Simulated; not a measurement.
# Lu₂CdS₄: reading a single point

```yaml
crystal:
  lattice:
    - [0.00000, 5.44953, 5.44953]
    - [5.44953, 0.00000, 5.44953]
    - [5.44953, 5.44953, 0.00000]
  atoms:
    - { symbol: S, position: [0.37800, 0.37800, 0.37800] }
    - { symbol: S, position: [0.38400, 0.87200, 0.87200] }
    - { symbol: S, position: [0.37800, 0.37800, 0.86600] }
    - { symbol: S, position: [0.87200, 0.38400, 0.87200] }
    - { symbol: S, position: [0.86600, 0.37800, 0.37800] }
    - { symbol: S, position: [0.87200, 0.87200, 0.87200] }
    - { symbol: S, position: [0.37800, 0.86600, 0.37800] }
    - { symbol: S, position: [0.87200, 0.87200, 0.38400] }
    - { symbol: Lu, position: [0.62500, 0.62500, 0.62500] }
    - { symbol: Lu, position: [0.12500, 0.62500, 0.62500] }
    - { symbol: Lu, position: [0.62500, 0.62500, 0.12500] }
    - { symbol: Lu, position: [0.62500, 0.12500, 0.62500] }
    - { symbol: Cd, position: [0.00000, 0.00000, 0.00000] }
    - { symbol: Cd, position: [0.25000, 0.25000, 0.25000] }
```

Level: PBE, no spin polarisation; 420 eV; 4×4×4 Γ-centred mesh; fermi-dirac occupations (width 0.1 eV); the program, fixed geometry.

Question: Is it stable against the elements?

Answer: -1.60 eV an atom against the elements' usual phases (free molecules for gases, crystals otherwise, with no correction for O₂ or N₂), so it is bound against them; other compounds may still compete. Relaxing would lower it.

Question: Give the Bader charges.

Answer: Bader charges in e: Lu +1.92, Cd +0.92, S -1.19. In the mean Lu gives up most and S takes most.

Question: Metal or insulator? Give the gap.

Answer: The gap is 0.98 eV, direct at the points sampled. A semilocal functional usually gives too small a gap.

Question: Which atom feels the largest force, and which way?

Answer: The largest is on S5 (and as large on other atoms): 1.42 eV/Å, components (0.82, -0.82, -0.82). It makes 180° with the line to a nearest neighbour, Cd14 at 2.42 Å, pointing away from it.

Question: What does the stress say?

Answer: The pressure is 3.7 GPa (compression positive), so with the atoms held at these fractions the cell would first expand; the forces are large, so a full relaxation may end otherwise.

Question: What do density and ELF say about some of the short contacts?

Answer: S–Cd at 2.42 Å: least valence density 0.50 e/Å³ and ELF 0.30 there. S–Lu at 2.69 Å: least valence density 0.32 e/Å³ and ELF 0.21 there. Both are smooth PAW fields, read partly inside the augmentation spheres.

Question: Which orbitals make up the band edges?

Answer: Within 0.7 eV of the edges, the states project mainly on S p (90 %) below the gap and on Lu d (60 %) and Cd s (24 %) above it.

Origin: a database entry at a rescaled volume.

Run time: the run behind this (14 atoms in its input) took 3.5 min on one thread (processor not recorded). The program was a development build.
